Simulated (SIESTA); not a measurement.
Ti2O:

```
CELL_PARAMETERS angstrom
2.91940 0.00000 0.00000
-1.45970 2.52827 0.00000
0.00000 0.00000 4.71300
ATOMIC_POSITIONS crystal
Ti 0.33333 0.66667 0.72126
Ti 0.66667 0.33333 0.27874
O 0.00000 0.00000 0.00000
```

```yaml
Program: SIESTA 5.4.2
Task: single point
Functional: PBE
Potentials_or_basis: PseudoDojo 0.4 standard (PBE files)
Basis: DZP (energy shift 0.002 Ry)
Grid_cutoff: 800 Ry
Energy_shift: 0.002 Ry
k_mesh: 10 × 10 × 6
Occupations: fermi-dirac, width 0.05 eV
Spin: no spin polarisation
```

On this cell: pressure 13.4 GPa; largest force 0.997 eV/Å; band gap on the k mesh none (metal or under the smearing width).

The same run follows on a disturbed copy (atoms moved at random, drawn with an rms of 0.05 Å):

```
CELL_PARAMETERS angstrom
2.91940 0.00000 0.00000
-1.45970 2.52827 0.00000
0.00000 0.00000 4.71300
ATOMIC_POSITIONS crystal
Ti 0.34209 0.66171 0.72915
Ti 0.67207 0.34325 0.28370
O 0.01266 0.01127 0.00122
```

Q: What does the disturbed cell give?

A: The energy (extrapolated to zero smearing) moves by -0.6 meV/atom; pressure 13.6 GPa; largest force 1.004 eV/Å; band gap on the k mesh none (metal or under the smearing width).

Forces on the atoms (eV/Å):
```
Ti  -0.090  0.233  0.639
Ti   0.121 -0.010 -0.997
O   -0.032 -0.225  0.357
```

Stress tensor (GPa, compression positive):
```
11.78 -0.28  0.13
-0.28 11.48 -0.40
 0.13 -0.40 17.51
```

Caveats: semicore shells carry a single zeta, which can move pressures by several GPa and volumes by a few percent; the basis of atomic orbitals isn't converged, which shifts pressures, moduli and gaps; semilocal functionals often make such compounds metallic where correlation or magnetic order opens a gap, which also shifts bond lengths.

Time and hardware: of two timed runs behind this (PBE single point; inputs of 3 atoms), the shorter needed 2.1 min of wall time and the longer 2.2 min, on one thread of Arm Neoverse V2. Launch command of the longer: `siesta < Ti2O.fdf > Ti2O.out 2>&1`. The hosts were shared with other jobs.
